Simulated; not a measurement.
## How much do the gradients of LaH3O3 depend on the method?

Cell: a Materials Project structure (computed, not necessarily an observed phase), atoms as given.

Space group P2_1/m (No. 11); a = 6.5153, b = 3.8330, c = 6.5324 Å, β = 119.89°.

```csv
site,Wyckoff,site symmetry,x,y,z
La,2e,m,0.8333,0.7500,0.1674
H3,2e,m,0.7742,0.7500,0.6424
H4,2e,m,0.3635,0.7500,0.2221
H5,2e,m,0.3593,0.7500,0.6328
O9,2e,m,0.8900,0.7500,0.8088
O10,2e,m,0.4174,0.7500,0.1086
O11,2e,m,0.1921,0.7500,0.5808
```

One atom of each set is listed.

First run. The numbers come from a DFT calculation (PBE, plane waves and PAW, scalar-relativistic, 420 eV cutoff, Γ-centred 4×6×4 k-points, Fermi–Dirac smearing 0.02 eV).

```
site  V_zz (10²¹ V/m²)     η
  La             -4.85  0.10
  H3              4.52  0.01
  H4              4.51  0.01
  H5              4.51  0.01
  O9             12.44  0.05
 O10             12.41  0.06
 O11             12.46  0.05
```

Second run. The same atoms and settings, except that spin–orbit coupling is included (fully relativistic PAW files).

Problem. What does the second run give?

Solution. 

| site | V_zz | η | change of V_zz |
| --- | --- | --- | --- |
| La | -4.87 | 0.10 | -0.02 |
| H3 | 4.52 | 0.01 | 0.00 |
| H4 | 4.51 | 0.01 | 0.00 |
| H5 | 4.51 | 0.01 | 0.00 |
| O9 | 12.45 | 0.05 | +0.01 |
| O10 | 12.41 | 0.06 | 0.00 |
| O11 | 12.47 | 0.05 | +0.01 |

No V_zz moves by more than 0.02.

Cost: of two timed runs behind this (inputs of 14 atoms), the shorter took 13 s of wall time and the longer 90 s, on one thread of Intel Xeon 6975P-C (Granite Rapids). Launch command: `dft run input.yaml --threads 1 --pin off --max-ram 2560MiB --backend cpu --events-out ev --progress --plain --runs-dir out`. The hosts were shared, so the times are rough. The program was a development build.
